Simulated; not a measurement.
# Th3P4, one structure, two calculations

Cell: a structure deposited in the COD, its atoms then relaxed with PBE in this cell.

Space group I-43d (No. 220); a = 8.6000 Å.

| site | Wyckoff | site symmetry | x | y | z |
| --- | --- | --- | --- | --- | --- |
| Th | 12a | -4.. | 0.3750 | 0.0000 | 0.2500 |
| P | 16c | .3. | 0.0793 | 0.0793 | 0.0793 |

One atom of each set is listed; the run and its k-mesh use a cell of 14 atoms with edges of 7.45, 7.45, 7.45 Å.

First run. The numbers come from a DFT calculation (PBE, plane waves and PAW, scalar-relativistic, 420 eV cutoff, Γ-centred 5×5×5 k-points, Fermi–Dirac smearing 0.02 eV).

| site | V_zz (10²¹ V/m²) | η |
| --- | --- | --- |
| Th | 1.00 | 0.00 |
| P | -0.60 | 0.00 |

Second run. The same atoms and settings, except that the functional is r2SCAN and the cutoff is 500 eV.

Question: Given the first result, estimate the second.

Answer: 

| site | V_zz | η | change of V_zz |
| --- | --- | --- | --- |
| Th | 0.74 | 0.00 | -0.26 |
| P | -0.54 | 0.00 | +0.06 |

The largest change of V_zz is on Th, from 1.00 to 0.74. In per cent, |V_zz| changes by -26 on Th, -10 on P (all sites that start above 0.5).

Spin–orbit coupling is left out, which shifts gradients on Th by tens of per cent.
For the first run: With a gap of 0.2 eV on this mesh, small gradients can still move by 0.1 × 10²¹ V/m² or more as the k-mesh gets denser.
For the second run: With a gap of 0.5 eV on this mesh, small gradients can still move by 0.1 × 10²¹ V/m² or more as the k-mesh gets denser.

Time and hardware: of two timed runs behind this (inputs of 14 atoms), the shorter needed 36 s of wall time and the longer 41 s, on one thread of Intel Xeon 6975P-C (Granite Rapids). Launch command: `dft run input.yaml --threads 1 --pin off --max-ram 3072MiB --backend cpu --events-out ev --progress --plain --runs-dir out`. The hosts were shared, and the program was a development build.
